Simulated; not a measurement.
# Relaxing RbAu

Computed with DFT r2SCAN, scalar-relativistic, plane waves, PAW. Run with 500 eV cutoff, 10×10×10 k-mesh, Gaussian smearing of 0.02 eV, no spin polarisation.

What was changed: relaxed at -1 GPa.

Spin–orbit coupling is left out, which can shift energies with elements as heavy as these.

Command:

```bash
dft run input.yaml --threads 1 --pin off --max-ram 2560MiB --backend cpu --events-out ev --progress --plain --runs-dir out
```

Input:

```yaml
crystal:
  lattice:
    - [4.1112913636, 0.0, 0.0]
    - [0.0, 4.1112913636, 0.0]
    - [0.0, 0.0, 4.1112913636]
  atoms:
    - { symbol: Rb, position: [0.5, 0.5, 0.5] }
    - { symbol: Au, position: [0.0, 0.0, 0.0] }
basis:
  ecutwfc: 500
kpoints:
  mp_grid: { grid: [10, 10, 10] }
hamiltonian:
  xc: r2scan
scf:
  occupations: { method: gaussian, width: 0.02 }
output:
  forces: true
  stress: true
  eigenvalues: true
  write_density: true
  write_potential: true
  elf: true
  volumetric_format: npy
relax:
  adjacent_minimum: "off"
  f_tol: 0.008
  max_steps: 50
  cell: { stress_tol: 0.08, p_target: -1.0 }
```

F is the free energy. Steps run on the plane waves of an earlier cell, but the last one, and at times one on the way, on a freshly chosen basis, so a repeated geometry can differ a little in energy. The relaxation lowers the enthalpy F + PV at the target pressure, so F itself can rise.

Steps:

| step | F − F(1) (eV) | largest force component (eV/Å) | V (Å³/atom) | P (GPa) |
| --- | --- | --- | --- | --- |
| 1 | 0.0000 | 0.000 | 34.746 | -0.16 |
| 2 | 0.0033 | 0.000 | 35.493 | -0.47 |
| 3 | 0.0158 | 0.000 | 36.851 | -0.94 |
| 4 | 0.0150 | 0.000 | 36.851 | -0.93 |

Relaxed structure:

```yaml
crystal:
  lattice:
    - [4.19271, 0.00000, 0.00000]
    - [0.00000, 4.19271, 0.00000]
    - [0.00000, 0.00000, 4.19271]
  atoms:
    - { symbol: Rb, position: [0.50000, 0.50000, 0.50000] }
    - { symbol: Au, position: [0.00000, 0.00000, 0.00000] }
```

It takes space group Pm-3m (No. 221, cubic). Conventional cell: a = 4.193 Å, b = 4.193 Å, c = 4.193 Å, α = 90.00°, β = 90.00°, γ = 90.00°. Rb (site symmetry m-3m) has 8 Au at 3.63 Å as nearest neighbours. Au (site symmetry m-3m) has 8 Rb at 3.63 Å as nearest neighbours.

The run converged. The run took 41 s on 1 thread of Arm Neoverse V1, on a shared host, peak memory 0.54 GiB.